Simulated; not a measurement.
## SiO2, space group P3_221: a single point, step by step

With the Python package of the program (0.2.0).

Notebook, run cell by cell (the value of a cell's last expression is shown):

```python
import warnings

import dft
import numpy as np
```

```python
warnings.simplefilter("ignore", dft.DeckWarning)
```

```python
vectors = np.array([
    [4.91636, 0.0, 0.0],
    [-2.45818, 4.257693, 0.0],
    [0.0, 0.0, 5.4084],
])
structure = (
    dft.Lattice.of(vectors)
    .atom("Si", (0.46973, 0.0, 2 / 3))
    .atom("Si", (0.0, 0.46973, 1 / 3))
    .atom("Si", (0.53027, 0.53027, 0.0))
    .atom("O", (0.41354, 0.26758, 0.78558))
    .atom("O", (0.73242, 0.14596, 0.452247))
    .atom("O", (0.85404, 0.58646, 0.118913))
    .atom("O", (0.26758, 0.41354, 0.21442))
    .atom("O", (0.14596, 0.73242, 0.547753))
    .atom("O", (0.58646, 0.85404, 0.881087))
)
```

```python
[site.symbol for site in structure.resolved().sites]
```

    ['Si', 'Si', 'Si', 'O', 'O', 'O', 'O', 'O', 'O']

```python
setup = (
    structure.calculation()
    .functional(dft.Functional.PBESOL)
    .pseudopotentials("paw")
    .kpoints(spacing=0.44)
    .occupations(dft.OccupationsMethod.GAUSSIAN, width=0.02)
    .scf(tolerance=1e-08)
    .forces()
)
with warnings.catch_warnings(record=True) as caught:
    warnings.simplefilter("always")
    out = setup.run(threads=1)
print("warnings raised:", sorted(w.category.__name__ for w in caught) or "none")
summary = out.report
```

    warnings raised: ['DeckWarning', 'DeckWarning', 'PlacementWarning']

```python
sorted(key for key in summary if key.endswith("_ev"))
```

    ['energy_sigma0_ev', 'entropy_ts_ev', 'fermi_energy_ev', 'free_energy_ev', 'gap_by_band_count_ev',
     'harris_foulkes_ev', 'internal_energy_ev', 'lagrangian_above_aufbau_ev', 'lagrangian_ev',
     'lagrangian_sigma0_ev']

```python
summary["n_electrons"]
```

    48.0

```python
summary["kweights"]
```

    [0.020833333333333332, 0.041666666666666664, 0.125, 0.125, 0.125, 0.0625, 0.125, 0.125, 0.25]

```python
n_atoms = len(summary["lattice"]["sites"])
print("F =", round(summary["free_energy_ev"], 4), "eV for", n_atoms, "atoms")
print("E(sigma -> 0) =", round(summary["energy_sigma0_ev"], 4), "eV, TS =", round(summary["entropy_ts_ev"], 5), "eV")
print("closed by", summary["closed_by"], "after", summary["n_iterations"], "iterations")

if out.unlabelled_reasons:
    print("not a label:", out.unlabelled_reasons)
else:
    print(out.training_frame().splitlines()[0], "atoms in the frame")
```

    F = -5239.8122 eV for 9 atoms
    E(sigma -> 0) = -5239.8122 eV, TS = 0.0 eV
    closed by deck_thresholds after 7 iterations
    9 atoms in the frame

```python
print(setup.to_yaml())
```

    crystal:
      lattice:
        - [4.91636, 0.0, 0.0]
        - [-2.45818, 4.257693, 0.0]
        - [0.0, 0.0, 5.4084]
      atoms:
        - { symbol: Si, position: [0.46973, 0.0, 0.6666666666666666] }
        - { symbol: Si, position: [0.0, 0.46973, 0.3333333333333333] }
        - { symbol: Si, position: [0.53027, 0.53027, 0.0] }
        - { symbol: O, position: [0.41354, 0.26758, 0.78558] }
        - { symbol: O, position: [0.73242, 0.14596, 0.452247] }
        - { symbol: O, position: [0.85404, 0.58646, 0.118913] }
        - { symbol: O, position: [0.26758, 0.41354, 0.21442] }
        - { symbol: O, position: [0.14596, 0.73242, 0.547753] }
        - { symbol: O, position: [0.58646, 0.85404, 0.881087] }
    kpoints:
      mp_grid:
        kspacing: 0.44
    hamiltonian:
      xc: pbesol
      pseudopotentials:
        kind: paw
    scf:
      convergence:
        dr2_threshold: 1.0e-08
      occupations:
        method: gaussian
        width: 0.02
    output:
      forces: true

Total energies depend on the potentials; only differences at equal settings carry meaning. A total without «per atom» is that of the cell as typed. Semilocal gaps usually lie well under measured ones. In a crystal with a gap the Fermi level's place inside it depends on smearing and mesh. The starting cell is as deposited in a crystallographic database; the results hold for this polymorph, which needn't be the stable one. Levels are Kohn-Sham eigenvalues on this mesh. Wall time of the script: 4.1 s on 1 thread of Arm Neoverse V1, on a shared host, peak memory 0.36 GiB.
